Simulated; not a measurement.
A 5-atom cell of BaCu2Se2 started from a crystallographic database at its r2SCAN geometry, run in a plane-wave code at 2 levels of theory. No magnetic order and no zero-point or thermal motion.

The LDA input:
```yaml
crystal:
  lattice:
    - [-2.0186796469, 2.0186796469, 6.5956812737]
    - [2.0186796469, -2.0186796469, 6.5956812737]
    - [2.0186796469, 2.0186796469, -6.5956812737]
  atoms:
    - { symbol: Ba, position: [0.0, 0.0, 0.0] }
    - { symbol: Cu, position: [0.75, 0.25, 0.5] }
    - { symbol: Cu, position: [0.25, 0.75, 0.5] }
    - { symbol: Se, position: [0.3620649044, 0.3620649044, 0.0] }
    - { symbol: Se, position: [0.6379350956, 0.6379350956, 0.0] }
kpoints:
  mp_grid: { grid: [10, 10, 10] }
  band_path:
    path:
      - [0.0, 0.0, 0.0]
      - [0.0, 0.0, 0.5]
      - [0.25, 0.25, 0.25]
      - [0.0, 0.5, 0.0]
      - [0.5, 0.5, -0.5]
      - [0.273418307, 0.726581693, -0.273418307]
      - [-0.273418307, 0.273418307, 0.273418307]
      - [-0.0468366141, 0.0468366141, 0.5]
      - [0.5, 0.5, -0.0468366141]
    npoints: 1
hamiltonian:
  xc: lda
scf:
  occupations: { method: fixed }
  n_extra_bands: 5
output:
  forces: true
  stress: true
  eigenvalues: true
```

Main results, then, where recorded, the levels near the gap in eV from the Fermi energy (columns number the bands from 0), one row a point of the path (Γ, X, P, N, M, S, S₀, R, G):
```
Crystal: 5 atoms, lattice volume = 107.511 Å³
Symmetry: 16 space group operations
Space group: I4/mmm (ITA 139)
```
```
Basis set: ecut = 420 eV, 2099 PW (Γ), FFT grids on a1+a3, a2+a3, a3
k-points: 102 of 1000
SCF 1 converged in 8 iterations: F = -29661.911148 eV  dr2 = 9.84e-8
Free energy (F): -29661.911148 eV
Fermi energy:    11.081685 eV
--- Forces (eV/Å), atoms counted from 1 ---
  atom   1  Ba      0.00000      0.00000      0.00000
  atom   2  Cu      0.00000      0.00000      0.00000
  atom   3  Cu      0.00000      0.00000      0.00000
  atom   4  Se      0.00000      0.00000    -0.20937
  atom   5  Se      0.00000      0.00000      0.20937
--- Stress (GPa, compression-positive) ---
       -5.006568       0.000000       0.000000
        0.000000      -5.006568       0.000000
        0.000000       0.000000      -5.283325
  P = ⅓ Tr σ = -5.0988 GPa (-50.988 kbar)
```
```tsv
band_36	band_37	band_38	band_39	band_40	band_41	band_42
-1.381	-0.010	-0.010	0.000	0.379	0.843	2.830
-1.942	-1.826	-1.261	-1.199	1.878	2.878	3.771
-1.926	-1.926	-1.223	-1.223	2.632	2.670	3.258
-0.926	-0.907	-0.830	-0.386	1.195	2.154	3.047
-1.494	-1.381	-0.114	-0.114	0.497	1.750	3.045
-1.147	-0.870	-0.530	-0.296	0.930	1.815	3.053
-1.147	-0.870	-0.530	-0.296	0.930	1.815	3.053
-1.893	-1.809	-1.220	-1.198	1.984	3.003	3.720
-1.893	-1.809	-1.220	-1.198	1.984	3.003	3.720
```

The LDA gap is direct at Γ: 0.38 eV.

PBE+SOC. Against the first input these blocks differ (the band path and keys that only write files left aside):
```yaml
hamiltonian:
  xc: pbe
scf:
  occupations: { method: fermi_dirac, width: 0.02 }
  n_extra_bands: 10
magnetization:
  noncollinear: true
  spin_orbit: true
```

```
Basis set: ecut = 420 eV, 2099 PW (Γ), FFT grids on a1+a3, a2+a3, a3
k-points: 102 of 1000
SCF 1 converged in 12 iterations: F = -30148.179586 eV  dr2 = 2.86e-8
Free energy (F): -30148.179586 eV
Fermi energy:    11.699271 eV
--- Forces (eV/Å), atoms counted from 1 ---
  atom   1  Ba      0.00000      0.00000      0.00000
  atom   2  Cu      0.00000      0.00000      0.00000
  atom   3  Cu      0.00000      0.00000      0.00000
  atom   4  Se      0.00000      0.00000      0.21308
  atom   5  Se      0.00000      0.00000    -0.21308
--- Stress (GPa, compression-positive) ---
        1.335889       0.000000       0.000000
        0.000000       1.335889       0.000000
        0.000000       0.000000       0.853978
  P = ⅓ Tr σ = 1.1753 GPa (11.753 kbar)
```
```tsv
band_72	band_73	band_74	band_75	band_76	band_77	band_78	band_79	band_80	band_81	band_82	band_83	band_84	band_85
-1.585	-1.585	-0.399	-0.399	-0.204	-0.204	-0.193	-0.193	0.189	0.189	0.743	0.743	2.641	2.641
-2.101	-2.101	-2.017	-2.017	-1.455	-1.455	-1.392	-1.392	1.678	1.678	2.662	2.662	3.530	3.530
-2.090	-2.090	-2.069	-2.069	-1.426	-1.426	-1.408	-1.408	2.417	2.417	2.455	2.455	3.028	3.028
-1.154	-1.154	-1.133	-1.133	-1.059	-1.059	-0.638	-0.638	1.004	1.004	1.955	1.955	2.865	2.865
-1.632	-1.632	-1.573	-1.573	-0.406	-0.406	-0.328	-0.328	0.310	0.310	1.564	1.564	2.858	2.858
-1.364	-1.364	-1.104	-1.104	-0.773	-0.773	-0.551	-0.551	0.749	0.749	1.625	1.625	2.869	2.869
-1.364	-1.364	-1.104	-1.104	-0.773	-0.773	-0.551	-0.551	0.749	0.749	1.625	1.625	2.869	2.869
-2.075	-2.075	-2.005	-2.005	-1.420	-1.420	-1.389	-1.389	1.781	1.781	2.785	2.785	3.483	3.483
-2.075	-2.075	-2.005	-2.005	-1.420	-1.420	-1.389	-1.389	1.781	1.781	2.785	2.785	3.483	3.483
```

PBE+SOC gives a direct gap of 0.38 eV at Γ. The mean pressure at these positions is +1.18 GPa, compression counted positive.

Totals of different functionals, or with and without spin-orbit coupling, can't be compared.

Only the levels marked +SOC include spin-orbit coupling.

Timing: 5 timed runs behind this (inputs of 5 atoms) took 15 to 72 s of wall time each (median 32 s), on 2 threads of AMD EPYC 7R13 (Zen 3), plus one NVIDIA H100 GPU for one of the runs. For example: LDA single point, 15 s on 2 threads; PBE band structure, 22 s on 2 threads; PBE relaxation, 38 s on 2 threads; r2SCAN relaxation, 72 s on 2 threads. Launch command of the longest: `dft run input.yaml --threads 2 --pin off --max-ram 29491MiB --backend cpu --events-out ev --progress --plain --runs-dir out`. The times give a sense of scale, and aren't a controlled comparison. The hosts were shared, and the program was a development build.
